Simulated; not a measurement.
# MnGe (P2_13): magnetic orders compared

The task here is to estimate one member of a computed series from the others.

Computed with an electronic-structure code (DFT r²SCAN, scalar-relativistic, plane waves, PAW, unless a step's input says otherwise).

## Starting point

It takes space group P2_13 (No. 198, cubic). The conventional cell has a = 4.801 Å, b = 4.801 Å, c = 4.801 Å, α = 90.00°, β = 90.00°, γ = 90.00°. Around Mn (site symmetry 3) lie 7 Ge at 2.46 to 2.68 Å. Ge (site symmetry 3) has 7 Mn at 2.46 to 2.68 Å as nearest neighbours.

Structure file:

```
Mn Ge
1.0
     4.80141    0.00000    0.00000
     0.00000    4.80141    0.00000
     0.00000    0.00000    4.80141
Mn Ge
4 4
Direct
  0.63800 0.13800 0.36200
  0.13800 0.36200 0.63800
  0.36200 0.63800 0.13800
  0.86200 0.86200 0.86200
  0.34250 0.84250 0.65750
  0.84250 0.65750 0.34250
  0.65750 0.34250 0.84250
  0.15750 0.15750 0.15750
```

This cell comes from an earlier session at r²SCAN: 13.836 Å³/atom at -0.13 GPa, on a 8×8×8 mesh.

The first run:

Input file input.yaml:

```yaml
crystal:
  lattice:
    - [4.8014101093, 0.0, 0.0]
    - [0.0, 4.8014101093, 0.0]
    - [0.0, 0.0, 4.8014101093]
  atoms:
    - { symbol: Mn, position: [0.6380005208, 0.1380005208, 0.3619994792], spin: 3.5 }
    - { symbol: Mn, position: [0.1380005208, 0.3619994792, 0.6380005208], spin: 3.5 }
    - { symbol: Mn, position: [0.3619994792, 0.6380005208, 0.1380005208], spin: 3.5 }
    - { symbol: Mn, position: [0.8619994792, 0.8619994792, 0.8619994792], spin: -3.5 }
    - { symbol: Ge, position: [0.3424957879, 0.8424957879, 0.6575042121] }
    - { symbol: Ge, position: [0.8424957879, 0.6575042121, 0.3424957879] }
    - { symbol: Ge, position: [0.6575042121, 0.3424957879, 0.8424957879] }
    - { symbol: Ge, position: [0.1575042121, 0.1575042121, 0.1575042121] }
basis:
  ecutwfc: 500
  ecutrho_ratio: 4
kpoints:
  mp_grid: { grid: [8, 8, 8] }
hamiltonian:
  xc: r2scan
scf:
  occupations: { method: gaussian, width: 0.05 }
  lower_state_search: "off"
output:
  forces: true
  stress: true
  eigenvalues: true
  populations: true
magnetization:
  spin_polarized: true
```

The run is started by

```console
$ dft run input.yaml --threads 4 --pin off --max-ram 10240MiB --backend cpu --events-out ev --progress --plain --runs-dir out
```

Among the steps run: Ferrimagnetic, in the cell as typed; Antiferromagnetic, in the cell as typed; Ferromagnetic, larger cell; Antiferromagnetic, propagation vector (1/2, 1/2, 1/2); No spin polarisation.

One table of the session follows, with a row left open; its other results are not shown here.

| order | above the lowest (meV/atom) | largest moment (μB) | pressure (GPa) |
| --- | --- | --- | --- |
| ferromagnetic | 0.0 | 2.79 | -0.1 |
| ferrimagnetic, in the cell as typed | ? | ? | ? |
| antiferromagnetic, in the cell as typed | 39.8 | 2.94 | 4.1 |
| antiferromagnetic, propagation vector (1/2, 1/2, 1/2) | 43.6 | 3.04 | 4.6 |
| no spin polarisation | 384.5 | 0.00 | -17.9 |

Estimate the missing values for ferrimagnetic, in the cell as typed.

**Answer.** above the lowest (meV/atom): 18.9; largest moment (μB): 3.03; pressure (GPa): 4.6. In the column «above the lowest (meV/atom)» it lies between ferromagnetic (0.0) and antiferromagnetic, in the cell as typed (39.8).

The first row is the run of the earlier session that started with parallel moments (-4103.5108 eV/atom).

Caveats from the session: Only these orders were tried, at zero temperature; the one found in experiment may not be among them. Warnings in the runs' records: stability check not made, stress scf threshold loose.

Wall times, where recorded: r2SCAN relaxation (8 atoms), 2.8 min; r2SCAN single point (5 runs, 8 to 16 atoms), 24 s to 5.6 min each; r2SCAN cell relaxation (8 atoms), 21 min. They ran on 4 threads of Arm Neoverse V1. Each time covers all that its run computed. The hosts were shared with other jobs. The program was a development build.
